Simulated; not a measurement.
# Cu on a mismatched substrate

All numbers below come from DFT PBEsol, scalar-relativistic, plane waves, PAW. Run with 420 eV cutoff, 24×24×12 k-mesh, Gaussian smearing of 0.10 eV, no spin polarisation.

Starting point, cell and atoms relaxed:

```
CELL_PARAMETERS angstrom
2.52059 0.00000 0.00000
-1.26030 2.18290 0.00000
0.00000 0.00000 4.11652
ATOMIC_POSITIONS crystal
Cu 0.33333 0.66667 0.25000
Cu 0.66667 0.33333 0.75000
```

The a-b plane is strained alike in both directions, as on a substrate, while c and the atoms relax within the symmetry that the strain leaves. Stress is positive in compression; energies are free energies at the smearing used, per atom. In a metal the modulus and the response of c depend on the k mesh and the smearing, and in simple metals such as Al they can be off by tens of per cent.

| strain (%) | c (Å) | σ in plane (GPa) | ΔE (meV/atom) |
| --- | --- | --- | --- |
| -6.0 | 4.3035 | 28.26 | 103.79 |
| -4.0 | 4.2369 | 16.63 | 41.99 |
| -2.0 | 4.1780 | 7.15 | 9.13 |
| +0.0 | 4.1165 | -0.24 | 0.00 |
| +2.0 | 4.0680 | -6.22 | 9.78 |
| +4.0 | 4.0120 | -10.55 | 34.13 |
| +6.0 | 3.9481 | -13.21 | 68.53 |

Question: Get the biaxial modulus twice, from the stresses and from the energies of the innermost pair.

Answer: From stress: M = −Δσ/Δε = (7.15 − (-6.22)) / 0.040 = 334 GPa. Two in-plane directions each store σε/2, so the energy density is Mε²: M = (mean ΔE)/(V ε²) = 9.45 meV / (11.325 Å³ × 0.020²) × 0.16022 GPa Å³/meV = 334 GPa. The two agree.

Question: How well does Mε², with M from the stresses, predict the outermost points?

Answer: 85.1 meV predicted against 103.8 computed at -6.0 %; 85.1 meV predicted against 68.5 computed at +6.0 %. Compression costs more than stretching, the usual sign of bonds that stiffen as they shorten.

Question: How does c respond, and up to what thickness can a film with 1 % or 2 % misfit stay coherent on a thick substrate?

Answer: c answers with ε_c = −0.67 ε. In an isotropic solid that ratio is 2ν/(1 − ν), so ν = r/(2 + r) = 0.25. A film of thickness h stores Mε²h per area, 33.4 mJ/m² per nm at 1 %. The Matthews–Blakeslee balance for pure edge misfit dislocations, h = b/(8πf(1 + ν)) × (ln(h/b) + 1), with b taken as the in-plane vector a = 2.52 Å, solved by iteration, gives 2.7 nm at f = 1 % and 0.9 nm at 2 %. This is an isotropic estimate in which the moduli cancel; the real Burgers vector, glide system, anisotropy and slow kinetics can shift it by a factor of a few, mostly upward.

This form isn't the element's structure at ambient conditions.

Stretching the basal plane draws the layers together, but the contraction along c offsets only part of the added area, so the volume still grows under tension and shrinks under compression. This is expected of a close-packed metal, whose bonding depends on electron density and overlap more than on fixed bond angles. The in-plane stress changes less with each step from -6.0 to +6.0 %. Compression pushes the filled d shells into steeply rising repulsion, while stretching weakens the cohesion from the delocalised s electrons and the s-d hybridisation. The stress is still growing in magnitude at the largest stretch, so the ideal tensile limit isn't reached.

The derived ν of 0.25 lies below the familiar value for polycrystalline copper. It is best read as an effective ratio for this orientation, and the gap probably reflects copper's strong elastic anisotropy, with a stiff response normal to the close-packed planes. Without equally strained fcc copper for comparison, the energies don't show whether misfit would favour hexagonal stacking in a film.

Wall time of the runs with 2 atoms in the input, where recorded: PBEsol single point, 3.7 s on one thread of AMD EPYC 9R45 (Zen 5); PBEsol cell relaxation (6 runs), 42 to 57 s each on one thread of Intel Xeon Platinum 8259CL (Skylake/Cascade Lake). Launch command: `dft run input.yaml --threads 1 --pin off --max-ram 2560MiB --backend cpu --events-out ev --progress --plain --runs-dir out`. Each time covers all that its run computed. The hosts were shared, so the times are rough. The program was a development build.
